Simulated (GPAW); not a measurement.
PbI2:

```
CELL_PARAMETERS angstrom
4.55500 0.00000 0.00000
-2.27750 3.94475 0.00000
0.00000 0.00000 6.97700
ATOMIC_POSITIONS crystal
Pb 0.00000 0.00000 0.00000
I 0.66667 0.33333 0.73500
I 0.33333 0.66667 0.26500
```

Base run:

* Program: GPAW 26.7.0
* Functional: PBE
* Potentials or basis: GPAW PAW data sets (gpaw-data 1.2.1)
* Cutoff: 600 eV
* Basis: pw
* k mesh: 6 × 6 × 3
* Occupations: fermi-dirac, width 0.05 eV
* Spin: no spin polarisation

Its results: band gap on the k mesh 2.35 eV, indirect (least direct gap 2.38 eV); pressure 1.8 GPa; largest force 0.167 eV/Å.

Question: The run is repeated on the same cell with these changes: functional from PBE to PBEsol; potentials or basis from GPAW PAW data sets (gpaw-data 1.2.1) to PAW data sets generated in the run's folder for this functional. What comes out?

Answer: Band gap on the k mesh 2.26 eV, indirect (least direct gap 2.29 eV); pressure 0.0 GPa; largest force 0.004 eV/Å.

Caveats: spin-orbit coupling is left out, which as a rule narrows the gap of such compounds by several tenths of an eV; the mesh misses the band edges, which the band path finds closer together; this functional lacks dispersion, which binds the layers, so the pressure and a relaxed spacing across them are unreliable.

Wall time of the runs with 3 atoms in the input: PBE band structure, 3.1 min; PBEsol band structure, 3.1 min. They ran on one thread of Arm Neoverse V2. This isn't a like-for-like benchmark. The hosts were shared with other jobs.
